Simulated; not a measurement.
**What moves the field gradients of ZrO2?**

Cell of run 1: a COD entry (perhaps calculated rather than measured), taken as it stands.

```cif
data_ZrO2
_symmetry_space_group_name_H-M 'P2_1/c'
_symmetry_Int_Tables_number 14
_cell_length_a 5.1487
_cell_length_b 5.2023
_cell_length_c 5.3231
_cell_angle_alpha 90.000
_cell_angle_beta 99.164
_cell_angle_gamma 90.000
loop_
_atom_site_label
_atom_site_type_symbol
_atom_site_symmetry_multiplicity
_atom_site_Wyckoff_symbol
_atom_site_fract_x
_atom_site_fract_y
_atom_site_fract_z
Zr Zr 4 e 0.2762 0.0397 0.2090
O5 O 4 e 0.4490 0.7559 0.4792
O9 O 4 e 0.0694 0.3315 0.3463
```

One atom of each set is listed.

Relaxed positions (PBE, cell held):

Zr (0.2766, 0.0421, 0.2097)
O5 (0.4482, 0.7576, 0.4789)
O9 (0.0702, 0.3353, 0.3422)

All runs are DFT with the program (plane waves and PAW, scalar-relativistic unless spin–orbit coupling is named, Γ-centred meshes, Fermi–Dirac smearing where given) in this cell.

Run 1: PBE, gradients read without the response of the cores, atoms as given; 420 eV, 5×5×5 k-points, smearing 0.02 eV.
Run 2: PBE, gradients read without the response of the cores, atoms relaxed; 420 eV, 5×5×5 k-points, smearing 0.02 eV.
Run 3: r2SCAN, gradients read without the response of the cores, at the relaxed atoms; 500 eV, 5×5×5 k-points, smearing 0.02 eV.

```tsv
run	Zr V_zz (η)	O5 V_zz (η)	O9 V_zz (η)
1	5.09 (0.21)	1.07 (0.59)	1.10 (0.57)
2	5.35 (0.13)	1.11 (0.75)	1.07 (0.81)
3	?	?	?
```

V_zz in 10²¹ V/m².

Task: Estimate the row of run 3.

Result: Zr: 5.37 (0.13); O5: 1.16 (0.77); O9: 1.04 (0.86). It lies nearest to run 2, from whose tensors on these sites it differs by 0.09 at most (largest principal value of the difference, on O5). Taken one at a time, the positions of the atoms (as given or relaxed) move the tensors on these sites by up to 0.39 (largest principal value of the change, on Zr), the functional (r2SCAN with its higher cutoff) by 0.09 (O5).

Without spin–orbit coupling (the program notes it for Zr) the gradients can shift by some per cent, and by up to a factor of two, as the program warns.

Time and hardware: 3 timed runs behind this (inputs of 12 atoms) took 24 to 95 s of wall time each, on one thread of Intel Xeon Platinum 8259CL (Skylake/Cascade Lake). Launch command: `dft run input.yaml --threads 1 --pin off --max-ram 3072MiB --backend cpu --events-out ev --progress --plain --runs-dir out`. The hosts were shared, and the program was a development build.
